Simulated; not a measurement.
## Sensitivity of the gradients in SiC with La replacing Si to the input

Cell: a supercell of SiC (wurtzite type, P6_3mc) built from an entry of the Crystallography Open Database (COD), with the ions relaxed around the defect (PBE).

```
La Si C
1.0
     6.15200    0.00000    0.00000
    -4.61400    7.99168    0.00000
     0.00000    0.00000   10.09600
La Si C
1 23 24
Direct
  0.15334 0.20510 0.99871
  0.16772 0.22317 0.50296
  0.16772 0.55385 0.00278
  0.16644 0.55735 0.50274
  0.17337 0.88421 0.00189
  0.16664 0.88676 0.50172
  0.67138 0.22961 0.00637
  0.66931 0.22543 0.50206
  0.67528 0.56566 0.00127
  0.67217 0.55894 0.50309
  0.64706 0.87958 0.00059
  0.66321 0.88582 0.50203
  0.33624 0.11337 0.26222
  0.34092 0.10634 0.74295
  0.33798 0.44901 0.26075
  0.34059 0.45198 0.74973
  0.33532 0.78001 0.25130
  0.32951 0.77412 0.75264
  0.83412 0.11315 0.26189
  0.81802 0.10566 0.74310
  0.83683 0.44882 0.25229
  0.83452 0.44519 0.75198
  0.83568 0.78079 0.25102
  0.83501 0.77875 0.75163
  0.17000 0.22620 0.22774
  0.16539 0.22052 0.69712
  0.16973 0.55673 0.19081
  0.16361 0.55502 0.68826
  0.17067 0.89408 0.18967
  0.16452 0.88435 0.68686
  0.66884 0.22491 0.19303
  0.67086 0.22766 0.68464
  0.66852 0.55868 0.18971
  0.67289 0.55760 0.68914
  0.67021 0.89355 0.18894
  0.66099 0.88288 0.68747
  0.33645 0.10945 0.44738
  0.37912 0.08566 0.92134
  0.33900 0.45027 0.44765
  0.36643 0.48140 0.92902
  0.33309 0.77764 0.43786
  0.31855 0.76634 0.94042
  0.82788 0.10893 0.44735
  0.74689 0.08348 0.92131
  0.83475 0.44625 0.43833
  0.83406 0.44628 0.94061
  0.83541 0.77977 0.43797
  0.84551 0.79029 0.93967
```

Sites (sets of like atoms) are named by element and the number of their first atom in this list.

Reference run. Method: Kohn–Sham DFT, PBE, plane waves and PAW, scalar-relativistic, collinear spin, 420 eV cutoff, Γ-centred 4×3×2 k-points, Fermi–Dirac smearing 0.01 eV. Start moments as typed (μB): 1 on each La, none on the rest.

Q: The input is changed as follows: `scf.occupations.method`: fermi_dirac → gaussian; `scf.occupations.width`: 0.01 → 0.05. What happens to V_zz (10²¹ V/m²) and η?

A: 

```tsv
site	atom	V_zz reference	η reference	V_zz changed	η changed
La	1	7.91	0.94	7.86	0.97
Si2	2	2.26	0.06	2.26	0.06
Si6	6	0.14	0.36	0.14	0.36
Si7	7	-1.80	0.92	-1.80	0.92
Si9	9	-1.95	0.23	-1.95	0.23
Si14	14	1.28	0.81	1.28	0.81
C25	25	-2.40	0.07	-2.40	0.07
C26	26	0.45	0.09	0.45	0.09
C38	38	1.99	0.42	1.98	0.42
C40	40	-2.01	0.09	-2.01	0.09
C42	42	-1.23	0.53	-1.23	0.52
C44	44	1.93	0.43	1.92	0.42
```

The largest change of V_zz is on La, from 7.91 to 7.86. In per cent, |V_zz| changes by -1 on La, 0 on Si, 0 on C (all sites that start above 2). The table leaves out 36 of the 48 sites, with |V_zz| up to 1.93; their tensors move by 0.01 at most along any direction. The statements above cover all sites. New warnings: stability check not made.

On the reference run: The defect repeats with the cell of 48 atoms, so it feels its images: sites between two images don't show the values beside a lone defect, and zeros or small values of η there can come from the images' arrangement. C and Si carry a gradient in the pure host already, so the values there aren't the defect's effect alone. The centre was started off its lattice site, so that it could distort. The defect cell has no gap above 0.1 eV on its mesh, so the values can hang on the smearing and the k-mesh. Without spin–orbit coupling (the program notes it for La) the gradients can shift by some per cent, and by up to a factor of two as the program warns. The cell keeps the host's lattice, and with the defect in it the PBE pressure is 11 GPa. The run lost most of its start moments on La; a state with other moments may lie lower.

Run times: of two timed runs behind this (inputs of 48 atoms), the shorter took 3 min of wall time and the longer 19 min, on 4 threads of Arm Neoverse V2. Launch command: `dft run input.yaml --threads 4 --pin off --max-ram 10240MiB --backend cpu --events-out ev --progress --plain --runs-dir out`. The machines were shared with other jobs. The program was a development build.
